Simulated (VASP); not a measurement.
# HfGe2 (P1) in VASP: further runs, part 2 of 2

VASP 6.6.1. The steps go on from the part before.

## Step 3: Single point, PBE

Contents of INCAR:

```
SYSTEM = HfGe2
ALGO     = Fast           ! electronic algorithm
EDIFF    = 1E-7           ! SCF threshold, eV
ENCUT    = 520            ! plane-wave cutoff, eV
GGA      = PE             ! functional
ISIF     = 2              ! what is computed and relaxed
ISMEAR   = -1             ! smearing method
LASPH    = .TRUE.         ! aspherical terms in the spheres
LCHARG   = .FALSE.        ! write CHGCAR
LREAL    = .FALSE.        ! projectors in reciprocal space
LWAVE    = .FALSE.        ! write WAVECAR
NBANDS   = 47             ! bands
NELM     = 100            ! most SCF steps
PREC     = Accurate       ! precision mode
SIGMA    = 0.05           ! smearing width, eV
```

Contents of KPOINTS:

```
k-points
0
G
  4 2 4
  0 0 0
```

Contents of POSCAR:

```
HfGe2
1.0
    3.8398280000      0.0000000000      0.0000000000
    1.9199140000     -7.5500310000      0.0000000000
    0.0000000000      0.0000000000     -3.8040000000
Hf Ge
2 4
Direct
    0.0978305812      0.7870208745      0.7480549422
    0.8896985541      0.2146369995      0.2487691903
    0.7560276593      0.4973909379      0.7629363828
    0.2634699691      0.5011035054      0.2615754469
    0.4478007736      0.1190063988      0.7517263407
    0.5633480963      0.8784248700      0.2315662461
```

Potentials or basis: VASP PAW PBE potentials, release 64 (Hf_pv, Ge_d).

Started as:

```console
cat potpaw_PBE.64/Hf_pv/POTCAR potpaw_PBE.64/Ge_d/POTCAR > POTCAR
mpirun -np 1 vasp_std > vasp.out
```

OUTCAR:

```text
SYSTEM = HfGe2
   EDIFF = 1E-7
   ENCUT = 520
   GGA = PE
   ISIF = 2
   ISMEAR = -1
   LASPH = .TRUE.
   LREAL = .FALSE.
   NELM = 100
   PREC = Accurate

 ion  position               nearest neighbor table
   1  0.098  0.787  0.748-   6 2.72   6 2.78   6 2.80   4 2.84   6 2.86   3 2.88   4 2.91   3 2.94
                             5 3.12   5 3.19   2 3.75   2 3.75
   2  0.890  0.215  0.249-   5 2.76   5 2.78   5 2.82   3 2.82   5 2.83   4 2.85   3 2.90   4 2.94
                             6 3.17   6 3.20   1 3.75   1 3.75
   3  0.756  0.497  0.763-   4 2.67   4 2.68   4 2.72   4 2.73   2 2.82   1 2.88   2 2.90   1 2.94

   4  0.263  0.501  0.262-   3 2.67   3 2.68   3 2.72   3 2.73   1 2.84   2 2.85   1 2.91   2 2.94

   5  0.448  0.119  0.752-   6 2.58   6 2.69   2 2.76   2 2.78   2 2.82   2 2.83   1 3.12   1 3.19

   6  0.563  0.878  0.232-   5 2.58   5 2.69   1 2.72   1 2.78   1 2.80   1 2.86   2 3.17   2 3.20

  LATTYP: Found a base centered orthorhombic cell.
 ALAT       =     3.8398280000
 B/A-ratio  =     3.9324839550
 C/A-ratio  =     0.9906693737

  Lattice vectors:

[... 208 lines left out ...]
 cond. band min:       6.9772871662   @ k =   0.5000   0.5000   0.0000
 fundamental gap:      0.0384820494
 Fermi energy:         6.9706222833

 k-point     1 :       0.0000    0.0000    0.0000
  band No.  band energies     occupation
      1     -24.1804      2.00000
      2     -24.1412      2.00000
      3     -24.1212      2.00000
      4     -24.1147      2.00000
      5     -24.1019      2.00000
      6     -24.0805      2.00000
[... 989 lines left out ...]
     46      10.2813      0.00000
     47      10.9736      0.00000

------------------------ aborting loop because EDIFF is reached ----------------------------------------

  FORCE on cell =-STRESS in cart. coord.  units (eV):
  Direction    XX          YY          ZZ          XY          YZ          ZX
  --------------------------------------------------------------------------------------
  -------------------------------------------------------------------------------------
  Total        0.0252545     -2.3999129      0.3771630     -0.1429410      0.1322994      0.0613174
  in kB        0.3669007    -34.8662350      5.4794713     -2.0766650      1.9220621      0.8908275
  external PRESSURE =      -9.6732877 kB  Pullay stress =       0.0000000 kB

 VOLUME and BASIS-vectors are now :
 -----------------------------------------------------------------------------
  energy-cutoff  :      520.00
  volume of cell :      110.28
      direct lattice vectors                 reciprocal lattice vectors
     3.839828000  0.000000000  0.000000000     0.260428332  0.066224894  0.000000000
     1.919914000 -7.550031000  0.000000000     0.000000000 -0.132449787  0.000000000
     0.000000000  0.000000000 -3.804000000     0.000000000  0.000000000 -0.262881178

 POSITION                                       TOTAL-FORCE (eV/Angst)
 -----------------------------------------------------------------------------------
      1.88667     -5.94203     -2.84560         0.407431     -0.150385      0.324246
      3.82837     -1.62052     -0.94632         0.388037      0.313228     -0.182959
      3.85796     -3.75532     -2.90221        -0.037072     -0.096111      0.126806
      1.97375     -3.78335     -0.99503        -0.163067      0.003669      0.111980
      1.94796     -0.89850     -2.85957        -0.323866     -0.233806      0.242553
      3.84966     -6.63213     -0.88088        -0.271463      0.163405     -0.622626
 -----------------------------------------------------------------------------------
    total drift:                               -0.001189     -0.000459      0.000222

  FREE ENERGIE OF THE ION-ELECTRON SYSTEM (eV)
  ---------------------------------------------------
  free  energy   TOTEN  =       -40.6321860597 eV

  energy  without entropy=      -40.6128592926  energy(sigma->0) =      -40.62252268
```

OSZICAR:

```text
N       E                     dE             d eps       ncg     rms          rms(c)
DAV:   1     0.836412787951E+03    0.83641E+03   -0.35698E+04  2350   0.412E+03
DAV:   2     0.114205001730E+03   -0.72221E+03   -0.69636E+03  1880   0.102E+03
DAV:   3    -0.312779599393E+02   -0.14548E+03   -0.14187E+03  1986   0.241E+02
[... 12 lines left out ...]
RMM:  16    -0.406321849179E+02   -0.15896E-05   -0.18747E-05  2406   0.925E-03    0.423E-03
RMM:  17    -0.406321856560E+02   -0.73818E-06   -0.64975E-06  2128   0.517E-03    0.330E-03
RMM:  18    -0.406321858846E+02   -0.22856E-06   -0.24689E-06  2038   0.360E-03    0.189E-03
RMM:  19    -0.406321860050E+02   -0.12041E-06   -0.95207E-07  1822   0.190E-03    0.104E-03
RMM:  20    -0.406321860597E+02   -0.54648E-07   -0.36154E-07  1478   0.119E-03
   1 F= -.40632186E+02 E0= -.40622523E+02  d E =-.193268E-01
```

stdout:

```text
POSCAR found type information on POSCAR HfGe
 POSCAR found :  2 types and       6 ions
 scaLAPACK will be used
 LDA part: xc-table for (Slater+PW92), standard interpolation
 -----------------------------------------------------------------------------
[... 22 lines left out ...]
 WAVECAR not read
 entering main loop
WARNING in EDDRMM: call to ZHEGV failed, returncode =   8  4     41
WARNING in EDDRMM: call to ZHEGV failed, returncode =   6  3     39
 num prob RMM:  17    -0.406321856560E+02   -0.73818E-06   -0.64975E-06  2128   0.517E-03    0.330E-03
 num prob  num prob RMM:  19    -0.406321860050E+02   -0.12041E-06   -0.95207E-07  1822   0.190E-03    0.104E-03
 num prob  num prob  num prob  num prob  num prob  num prob  num prob  num prob  num prob  num prob RMM:  20    -0.406321860597E+02   -0.54648E-07   -0.36154E-07  1478   0.119E-03
```

Wall time 92 s (1 thread of AMD EPYC 9R45 (Zen 5), shared host); peak memory 0.23 GiB.

What came out:

```yaml
Free_energy: -40.6322 eV
Pressure: -1.0 GPa
Largest_force: 0.699 eV/Å
Band_gap_on_the_k_mesh: none (metal or under the smearing width)
```

Forces in eV/Å, atoms in the order of the input:
```
Hf   0.407 -0.150  0.324
Hf   0.388  0.313 -0.183
Ge  -0.037 -0.096  0.127
Ge  -0.163  0.004  0.112
Ge  -0.324 -0.234  0.243
Ge  -0.271  0.163 -0.623
```

Caveat: the k mesh is coarse (spacing up to 0.42 Å⁻¹), so the values aren't converged. The run has no spin-orbit coupling, so splittings on Hf are missing.

## Step 4: Single point, PBE

Contents of INCAR:

```
PREC = Accurate
ENCUT = 520
EDIFF = 1E-6
ISMEAR = -1
SIGMA = 0.05
LREAL = F
LASPH = T
NELM = 100
ALGO = Fast
ISIF = 2
LWAVE = F
LCHARG = F
GGA = PE
NBANDS = 47
```

Contents of KPOINTS:

```
regular mesh
0
Gamma
  4 2 4
```

Contents of POSCAR:

```
HfGe2
1.0
    3.8398280000      0.0000000000      0.0000000000
    1.9199140000     -7.5500310000      0.0000000000
    0.0000000000      0.0000000000     -3.8040000000
Hf Ge
2 4
Direct
    0.0943757403      0.7866812732      0.7464984227
    0.8884057615      0.2156584523      0.2484834385
    0.7587724162      0.4962755782      0.7688517350
    0.2694937339      0.5016752911      0.2668690852
    0.4494527155      0.1201428180      0.7515173502
    0.5645953560      0.8761564025      0.2250935857
```

Started as:

```console
cat potpaw_PBE.64/Hf_pv/POTCAR potpaw_PBE.64/Ge_d/POTCAR > POTCAR
mpirun -np 1 vasp_std > vasp.out
```

Run time: 78 s. Hardware: 1 thread of AMD EPYC 9R45 (Zen 5), shared host; peak memory 0.23 GiB.

It converged, with:

* Free energy: -40.5927 eV
* Pressure: -0.7 GPa
* Largest force: 0.896 eV/Å
* Band gap on the k mesh: none (metal or under the smearing width)

Forces on the atoms (eV/Å):
```
Hf   0.578 -0.189  0.413
Hf   0.494  0.425 -0.239
Ge  -0.031 -0.176  0.198
Ge  -0.253  0.043  0.160
Ge  -0.414 -0.166  0.282
Ge  -0.374  0.063 -0.812
```

Stress tensor (GPa, compression positive):
```
 0.26 -0.18  0.21
-0.18 -3.27  0.23
 0.21  0.23  0.83
```

Levels at points of the mesh, in eV from the Fermi level:
```tsv
k point	band 34	band 35	band 36	band 37	band 38	band 39	band 40	band 41	band 42	band 43
(0.00, 0.00, 0.00)	-2.63	-2.14	-1.91	-1.77	-0.06	1.53	1.62	1.82	1.84	2.04
(0.50, 0.00, 0.00)	-2.34	-1.70	-1.26	-0.50	-0.21	-0.06	0.56	1.30	2.11	2.39
(0.00, 0.50, 0.00)	-2.20	-1.98	-1.75	-1.29	0.14	1.44	1.52	1.69	1.73	1.83
(0.50, 0.50, 0.00)	-2.39	-1.53	-1.36	-0.45	-0.17	0.03	0.53	1.29	2.11	2.36
(0.00, 0.00, 0.50)	-2.12	-1.53	-1.50	0.14	0.22	0.34	0.47	1.62	1.70	2.26
(0.50, 0.00, 0.50)	-3.62	-3.19	-3.02	-2.23	-2.16	1.82	1.99	2.54	2.68	2.97
(0.00, 0.50, 0.50)	-2.82	-2.09	-1.93	-0.49	-0.41	-0.14	-0.08	2.55	2.59	2.71
(0.50, 0.50, 0.50)	-3.55	-3.27	-3.10	-2.23	-2.22	1.80	1.90	2.54	2.74	3.08
```

Caveat: the k mesh is coarse (spacing up to 0.42 Å⁻¹), so the values aren't converged. Spin-orbit coupling is left out, which matters for the levels of Hf.
